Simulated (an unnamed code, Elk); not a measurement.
# Do two all-electron codes agree on RbH?

```
Rb H
1.0
     0.00000    3.01850    3.01850
     3.01850    0.00000    3.01850
     3.01850    3.01850    0.00000
Rb H
1 1
Direct
  0.00000 0.00000 0.00000
  0.50000 0.50000 0.50000
```

Atom numbers follow the list: Rb1, H2.

The cell is COD entry 9008709, as deposited and not checked against the literature; nothing was relaxed.

All numbers are computed: DFT, PBE, all-electron LAPW, scalar-relativistic (unnamed code); DFT, PBE, all-electron APW+lo, Dirac cores, scalar-relativistic bands (Elk 11.2.3 with local patches).

For LAPW: a Γ-centred 9×9×9 k mesh, Fermi–Dirac smearing of 0.01 eV, basis error target 1 meV/atom, no spin polarisation. Elk uses a Γ-centred 7×7×7 k mesh, Fermi–Dirac smearing of 0.0136 eV, R·Kmax = 8 on the mean sphere radius, lmax = 10; local orbitals for empty d or f shells were added to the species files.

Levels are in eV from the valence-band top of each run, named by the unnamed code's filling and matched by band index.

Problem. Give the gap or its absence and band levels at some symmetry points as each program finds them.

Solution. Gap: 2.92 eV, direct at L (0.5, 0.5, 0.5).
```
                                         quantity  unnamed      Elk  difference
                                    band gap (eV)    2.918    2.923      +0.005
third level below zero at W (0.500, 0.250, 0.750)  -10.337  -10.332      +0.005
  highest filled level at W (0.500, 0.250, 0.750)   -0.392   -0.392       0.000
    lowest empty level at W (0.500, 0.250, 0.750)    4.952    4.957      +0.005
third level below zero at L (0.500, 0.500, 0.500)  -10.099  -10.093      +0.006
    lowest empty level at L (0.500, 0.500, 0.500)    2.918    2.923      +0.005
third level below zero at U (0.625, 0.250, 0.625)  -10.317  -10.312      +0.005
  highest filled level at U (0.625, 0.250, 0.625)   -0.424   -0.424       0.000
    lowest empty level at U (0.625, 0.250, 0.625)    4.433    4.438      +0.005
```

Problem. How closely do the listed levels (all under 8 eV) agree, and where least?

Solution. On average within 4 meV; the largest difference is 6 meV, for the third level below zero at L (0.500, 0.500, 0.500). Mesh, smearing or basis can differ between the runs, so the differences give a measure of numerical error and don't rank the programs.

Wall time with 2 atoms in the input: unnamed code, 4.5 s on one thread of Intel Xeon Platinum 8488C (Sapphire Rapids). The hosts were shared, so the times are rough. The unnamed code was a development build.
